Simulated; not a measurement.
## AgI (Iodargyrite) under changes of volume

One of the cells (34.302 Å³/atom); the others are scaled copies at fixed shape and fractional positions:

```xyz
4
Lattice="4.5900 0.0000 0.0000 -2.2950 3.9751 0.0000 0.0000 0.0000 7.5200" Properties=species:S:1:pos:R:3 pbc="T T T"
I     0.0000    2.6500    3.7600
I     2.2950    1.3250    0.0000
Ag    0.0000    2.6500    0.9776
Ag    2.2950    1.3250    4.7376
```

```yaml
Program: an electronic-structure code
Functional: LDA
Potentials_or_basis: all-electron LAPW, scalar-relativistic
Cutoff: 236 eV (chosen from the basis error)
Basis_error_allowed: 0.002 eV/atom
k_mesh: 7 × 7 × 4
Occupations: fermi-dirac, width 0.05 eV
Spin: no spin polarisation
```

```tsv
volume (Å³/atom)	energy over the lowest point (meV/atom)	pressure (GPa)	largest force (eV/Å)
32.243	0.00	-0.3	0.099
32.929	3.11	-1.1	0.091
33.616	9.36	-1.8	0.084
34.302	18.35	-2.4	0.077
34.988	?	?	?
35.674	43.19	-3.4	0.064
36.360	58.46	-3.8	0.059
```

Question: What does the run at 34.988 Å³/atom give?

Answer: Energy over the lowest point 29.73 meV/atom; pressure -2.9 GPa; largest force 0.070 eV/Å.

Worked out: A Birch-Murnaghan fit of order 3 (a polynomial in V^(-2/3)) to the other rows has its minimum at 31.98 Å³/atom, just outside them, with B0 = V·E''(V) = 41 GPa and B' = 5.3 at fixed shape and positions, which overstates the stiffness. It gives 29.73 meV/atom at 34.988 Å³/atom, against the run's 29.73, and -dE/dV = -2.9 GPa, against -2.9.

Energies are extrapolated to zero smearing.

Cost: 7 timed runs behind this (LDA single point; inputs of 4 atoms) took 30 to 33 s of wall time each (median 31 s), on 2 threads of Arm Neoverse V2. Launch command: `dft run input.yaml --threads 2 --pin off --max-ram 6144MiB --backend cpu --events-out ev --progress --plain --runs-dir out`. The hosts were shared with other jobs. The program was a development build.
